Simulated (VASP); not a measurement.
Crystal: In2Ni3S2.

```
In Ni S
1.0
     2.65918    1.53528    4.46789
    -2.65918    1.53528    4.46789
     0.00000   -3.07056    4.46789
In Ni S
2 3 2
Direct
  0.50000 0.50000 0.50000
  0.00000 0.00000 0.00000
  0.50000 0.00000 0.00000
  0.00000 0.50000 0.00000
  0.00000 0.00000 0.50000
  0.72151 0.72151 0.72151
  0.27849 0.27849 0.27849
```

The cell is a database's computed one.

Base run:

| Quantity | Value |
| --- | --- |
| Program | VASP 6.6.1 |
| Functional | PBE |
| Potentials or basis | VASP PAW PBE potentials, release 64 (In_d, Ni, S) |
| Cutoff | 520 eV |
| k mesh | 9 × 9 × 8 |
| Occupations | methfessel-paxton, width 0.1 eV |
| Spin | no spin polarisation |

Its results: pressure 6.0 GPa; largest force 0.313 eV/Å.

After a change of settings the same cell gave: pressure -3.8 GPa; largest force 0.321 eV/Å. Which change was it?
A. functional from PBE to r2SCAN
B. k mesh from 9 × 9 × 8 to 6 × 6 × 5; spin from no spin polarisation to spin-orbit coupling, no magnetisation
C. functional from PBE to LDA; potentials or basis from VASP PAW PBE potentials, release 64 (In_d, Ni, S) to VASP PAW LDA potentials, release 64 (In_d, Ni, S)

C.

Caveats: the run has no spin polarisation.

Wall time of the runs with 7 atoms in the input: LDA band structure, 8.5 min; PBE band structure, 11 min; r2SCAN band structure, 27 min; PBE band structure with spin-orbit coupling, 29 min. They ran on 2 MPI ranks of Intel Xeon 6975P-C (Granite Rapids). The times give a sense of scale, and aren't a controlled comparison. The hosts were shared with other jobs, which can slow a run.
